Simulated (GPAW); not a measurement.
# NbC (Niobocarbide): band structure with LDA

NbC (Niobocarbide):

```
CELL_PARAMETERS angstrom
3.16013 0.00000 0.00000
1.58007 2.73675 0.00000
1.58007 0.91225 2.58024
ATOMIC_POSITIONS crystal
Nb 0.00000 0.00000 0.00000
C 0.50000 0.50000 0.50000
```

| Quantity | Value |
| --- | --- |
| Program | GPAW 26.7.0 |
| Task | band structure |
| Functional | LDA |
| Potentials or basis | the program's PAW data sets (release 1.2.1) made for this functional |
| Cutoff | 800 eV |
| Basis | pw |
| k mesh | 8 × 8 × 8 |
| Occupations | fermi-dirac, width 0.05 eV |
| Spin | spin-orbit coupling, no magnetisation |
| Maxiter | 150 |
| Band path | GXWKGLUWLK,UX |
| Band points | 100 |
| spin axis theta (degrees) | 0 |
| spin axis phi (degrees) | 0 |
| Soc after scf | second variation |

| Property | Result |
| --- | --- |
| Pressure | -11.2 GPa |
| Band gap along the path | none (metal or under the smearing width) |

Levels at the corners of the path, in eV from the Fermi level:
```
point  band 12  band 13  band 14  band 15  band 16  band 17  band 18  band 19  band 20  band 21
    Γ    -1.48    -1.48    -1.48    -1.38    -1.38    -0.37    -0.37    -0.30    -0.30    -0.30
    X    -4.30    -3.94    -3.94    -1.48    -1.48    -1.33    -1.33     1.87     1.87     3.05
    W    -4.74    -4.56    -4.56    -4.39    -4.39     1.41     1.41     1.41     1.41     3.11
    K    -5.26    -4.31    -4.31    -3.59    -3.59    -0.43    -0.43     2.35     2.35     3.29
    Γ    -1.48    -1.48    -1.48    -1.38    -1.38    -0.37    -0.37    -0.30    -0.30    -0.30
    L    -7.65    -5.23    -5.23    -5.20    -5.20     2.00     2.00     2.00     2.00     3.43
    U    -5.26    -4.31    -4.31    -3.59    -3.59    -0.43    -0.43     2.35     2.35     3.29
    W    -4.74    -4.56    -4.56    -4.39    -4.39     1.41     1.41     1.41     1.41     3.11
    L    -7.65    -5.23    -5.23    -5.20    -5.20     2.00     2.00     2.00     2.00     3.43
    K    -5.26    -4.31    -4.31    -3.59    -3.59    -0.43    -0.43     2.35     2.35     3.29
    U    -5.26    -4.31    -4.31    -3.59    -3.59    -0.43    -0.43     2.35     2.35     3.29
    X    -4.30    -3.94    -3.94    -1.48    -1.48    -1.33    -1.33     1.87     1.87     3.05
```

Wall time 33 s on 1 thread of Arm Neoverse V2 (shared host), peak memory 0.31 GiB.

Caveat: spin-orbit coupling was added after a scalar SCF, so levels and gaps hold it while energy, forces, pressure and moments don't; this program's spin-orbit splittings come out too wide for heavy elements.
